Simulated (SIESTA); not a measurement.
Runs of SIESTA 5.4.2 on AlGaN2. It takes space group P3m1 (No. 156, trigonal). The conventional cell has a = 3.145 Å, b = 3.145 Å, c = 5.097 Å, α = 90.00°, β = 90.00°, γ = 120.00°. Around Ga (site symmetry 3m) lie 4 N at 1.93 to 1.96 Å. Al (site symmetry 3m) has 4 N at 1.89 to 1.90 Å as nearest neighbours. N (site symmetry 3m) is surrounded by 1 Al at 1.89 Å and 3 Ga at 1.93 Å. N (site symmetry 3m) is surrounded by 3 Al at 1.90 Å and 1 Ga at 1.96 Å. The cell comes from a database or a generator and needn't be the stable form of this composition.

```tsv
task	level	potentials or basis	gap on the mesh (eV)	pressure (GPa)	V0 of scaled cells (Å³/atom)	B0 (GPa)	largest force (eV/Å)
band structure	PBEsol	PseudoDojo 0.4 standard (PBEsol files), DZP (energy shift 0.003 Ry; two zetas on semicore shells)	2.95	(a)	-	-	0.08
band structure	LDA	PseudoDojo 0.4 standard (LDA files), DZP (energy shift 0.003 Ry; two zetas on semicore shells)	3.04	(c)	-	-	0.08
equation of state	PBEsol	PseudoDojo 0.4 standard (PBEsol files), DZP (energy shift 0.003 Ry; two zetas on semicore shells)	-	-	11.05	196	-
equation of state	LDA	PseudoDojo 0.4 standard (LDA files), DZP (energy shift 0.003 Ry; two zetas on semicore shells)	-	-	(b)	208	-
```

Alike in all rows: no spin polarisation; cell as given; k mesh 10 × 10 × 5; smearing fermi-dirac 0.05 eV; grid cutoff 800 Ry; energy shift 0.003 Ry.

Problem. Fill in the values left out.

Solution. (a) 2.5; (b) 10.75; (c) -3.2.

Caveats: the basis of atomic orbitals isn't converged, which shifts pressures, moduli and gaps; the cell was scaled at fixed shape and fractional positions, which overstates the stiffness of a crystal with free parameters, most of all of layers and chains (some runs).

A k mesh can miss the band edges, and the runs leave out spin-orbit coupling on Ga.

Not every run made on this cell is shown here.

Wall-clock times with 4 atoms in the input: LDA band structure, 3 min; PBEsol band structure, 3.2 min; LDA equation of state, 24 min; PBEsol equation of state, 25 min. They ran on one thread of Arm Neoverse V1 or Arm Neoverse V2. Each time covers all that its run computed. The hosts were shared with other jobs, which can slow a run.
